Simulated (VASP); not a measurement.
**CuPd: equation of state with PBEsol**

The system is CuPd.

```
Pd Cu
1.0
     1.51733   -2.19697    0.00000
     1.51733    2.19697    0.00000
     0.00000    0.00000    4.18800
Pd Cu
1 1
Direct
  0.50000 0.50000 0.50000
  0.00000 0.00000 0.00000
```

The cell comes from a database or a generator and needn't be the stable form of this composition.

- Program: VASP 6.6.1
- Task: equation of state
- Functional: PBEsol
- Potentials or basis: VASP PAW PBE potentials, release 64 (Pd, Cu)
- Cutoff: 520 eV
- k mesh: 11 × 11 × 7
- Occupations: fermi-dirac, width 0.05 eV
- Spin: no spin polarisation
- Ladder: free
- Further INCAR settings: ALGO = Normal; EDIFF = 1e-07; NBANDS = 18

```json
{
  "Equilibrium volume": "13.24 Å³/atom",
  "Bulk modulus at fixed shape and positions": "178 GPa",
  "Pressure derivative of the bulk modulus": "5.3"
}
```

Energy against volume, from the lowest point:
```csv
volume (Å³/atom),energy (meV/atom)
13.123,0.00
13.402,0.42
13.682,6.93
13.961,18.77
14.240,35.29
14.519,55.89
14.798,80.07
```

All runs of the series together: 7.3 min on 1 thread of Intel(R) Xeon(R) Platinum 8488C (Sapphire Rapids) (shared host).

Caveat: the cell was scaled at fixed shape and fractional positions, which overstates the stiffness of a crystal with free parameters, most of all of layers and chains; the PAW data sets were made with another functional, which shifts forces and pressure a little.
